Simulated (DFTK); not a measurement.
V in DFTK: convergence with cutoff

Crystal: V.

```
V
1.0
     2.60429    0.00000    0.00000
    -1.30215    2.25538    0.00000
     0.00000    0.00000    4.72334
V
2
Cartesian
  0.0000 1.5036 1.1808
  1.3021 0.7518 3.5425
```

This isn't the form of V at room conditions, which is bcc.

```yaml
Program: DFTK 0.8.2
Task: convergence study
Functional: LDA
Potentials_or_basis: cp2k.nc.sr.lda.v0_1.largecore.gth (LDA, GTH, large core)
Cutoff: 571 eV
k_mesh: 5 × 5 × 3
Occupations: fermi-dirac, width 0.1 eV
Spin: collinear spin, antiferromagnetic start
Starting_moments: "[2.0, -2.0] μB"
```

These are the settings of the first run; the series varies cutoff, with any setting tied to it.

Hardware: 1 thread of Intel(R) Xeon(R) Platinum 8488C (Sapphire Rapids) (shared host).

Question: The values tried are 571.439 eV, 734.707 eV, 897.976 eV, 1142.88 eV, 1387.78 eV, 1632.68 eV, 1959.22 eV, 2367.39 eV, loosest first. From which on does the absolute moment stay within 0.02 μB of the tightest run that finished?

Answer: From 1142.88 eV on.

```csv
cutoff,"energy less the tightest run, at zero smearing (meV/atom)",pressure (GPa),absolute moment (μB),SCF cycles
571.439 eV,5337.78,-151.58,5.91,17
734.707 eV,1400.31,-37.00,6.50,16
897.976 eV,330.75,10.36,6.60,15
1142.88 eV,33.69,28.23,6.63,15
1387.78 eV,2.84,30.77,6.63,15
1632.68 eV,0.18,31.06,6.63,15
1959.22 eV,0.00,31.09,6.63,15
2367.39 eV,0.00,31.09,6.63,15
```

Against the tightest run, the energy stays within 1 meV/atom from 1632.68 eV on; the pressure stays within 0.1 GPa from 1632.68 eV on. The tightest run that finished is the yardstick and may itself not be fully converged.

Caveat, for the tightest run too: the k mesh is coarse (spacing up to 0.56 Å⁻¹), so the values aren't converged; the pressure on the cell as given is tens of GPa; this set keeps more shells in the core, which shifts pressures and gaps.

Cost: 8 timed runs behind this needed 19 s to 2 min of wall time each (median 44 s), on one thread of Intel Xeon Platinum 8488C (Sapphire Rapids). Launch command: `julia --threads=1 run.jl`. The machines were shared with other jobs.
